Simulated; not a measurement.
Input and command of a calculation (plane waves; scalar-relativistic PAW potentials unless the input names others):

```yaml
crystal:
  lattice:
    - [2.2548903164, 3.9055845935, 0.0]
    - [0.0, 0.0, 7.4559774199]
    - [6.7646709492, -3.9055845935, 0.0]
  atoms:
    - { symbol: Zn, position: [0.0, 0.9993726867, 0.0] }
    - { symbol: Zn, position: [0.5, 0.9993726867, 0.5] }
    - { symbol: Cd, position: [0.5, 0.5053775074, 0.8333333333] }
    - { symbol: Cd, position: [1.0, 0.5053775074, 0.3333333333] }
    - { symbol: Te, position: [0.5, 0.8883243536, 0.8333333333] }
    - { symbol: Te, position: [1.0, 0.8883243536, 0.3333333333] }
    - { symbol: Te, position: [0.0, 0.3589254523, 0.0] }
    - { symbol: Te, position: [0.5, 0.3589254523, 0.5] }
basis:
  ecutwfc: 420
kpoints:
  mp_grid: { grid: [6, 4, 4] }
hamiltonian:
  x: pbe
scf:
  occupations: { method: gaussian, width: 0.02 }
  max_iter: 80
output:
  forces: true
  eigenvalues: true
  stress: true
```

```bash
dft run input.yaml --threads 1 --pin off --max-ram 2560MiB --backend cpu --events-out ev --progress --plain --runs-dir out
```

Task: What is wrong with this input?

Result: The program refuses it, because of a misspelt key (the key hamiltonian.xc typed as x). With the key spelt rightly it is accepted.

Abridged log:
```
Error: YAML parse error: error: line 20 column 3: unknown field `x`, expected one of xc, dispersion, noncollinear_xc, pseudopotentials, hubbard, deformation_potential_offset, integrals
  --> <input>:20:3
   |
18 |   mp_grid: { grid: [6, 4, 4] }
19 | hamiltonian:
20 |   x: pbe
   |   ^ unknown field `x`, expected one of xc, dispersion, noncollinear_xc, pseudopotentials, hubbard, deformation_potential_offset, integrals
21 | scf:
22 |   occupations: { method: gaussian, width: 0.02 }
   |
```